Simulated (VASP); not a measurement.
## SnS (Herzenbergite): single point with PBE

The system is SnS (Herzenbergite).

```
Sn S
1.0
     2.07400   -5.74000    0.00000
     2.07400    5.74000    0.00000
     0.00000    0.00000    4.17700
Sn S
2 2
Direct
  0.12828 0.88525 0.74944
  0.87407 0.11007 0.25507
  0.35387 0.65966 0.74928
  0.65232 0.35398 0.25148
```

The cell isn't the ideal one: atoms moved at random, drawn with an rms of 0.05 Å.

| Property | Result |
| --- | --- |
| Program | VASP 6.6.1 |
| Task | single point |
| Functional | PBE |
| Potentials or basis | VASP PAW PBE potentials, release 64 (Sn_d, S) |
| Cutoff | 520 eV |
| k mesh | 7 × 7 × 7 |
| Occupations | fermi-dirac, width 0.05 eV |
| Spin | no spin polarisation |
| Further INCAR settings | ALGO = Normal; EDIFF = 1e-07; NBANDS = 28 |

* Pressure: -1.4 GPa
* Largest force: 0.567 eV/Å
* Band gap on the k mesh: 0.83 eV, indirect (least direct gap 0.97 eV)

Forces in eV/Å, atoms in the order of the input:
```
Sn   0.014 -0.276  0.008
Sn  -0.036  0.566  0.007
S    0.010 -0.124 -0.001
S    0.012 -0.166 -0.014
```

Stress tensor (GPa, compression positive):
```
-1.89 -0.02 -0.02
-0.02 -0.37 -0.06
-0.02 -0.06 -1.92
```

Levels at points of the mesh, in eV from the valence-band top:
```csv
k point,band 17,band 18,band 19,band 20,band 21,band 22,band 23,band 24
"(0.00, 0.00, 0.00)",-3.02,-2.18,-1.71,-0.55,3.73,3.98,4.09,4.38
```

It took 11 min on 1 thread of Intel(R) Xeon(R) Platinum 8375C CPU @ 2.90GHz (Ice Lake), on a shared host, peak memory 0.53 GiB.

Caveat: spin-orbit coupling is left out, which moves the levels of the heavy elements; an odd mesh through Γ misses points on the zone boundary, where band edges often lie; the cell was measured hot, at 905 K.
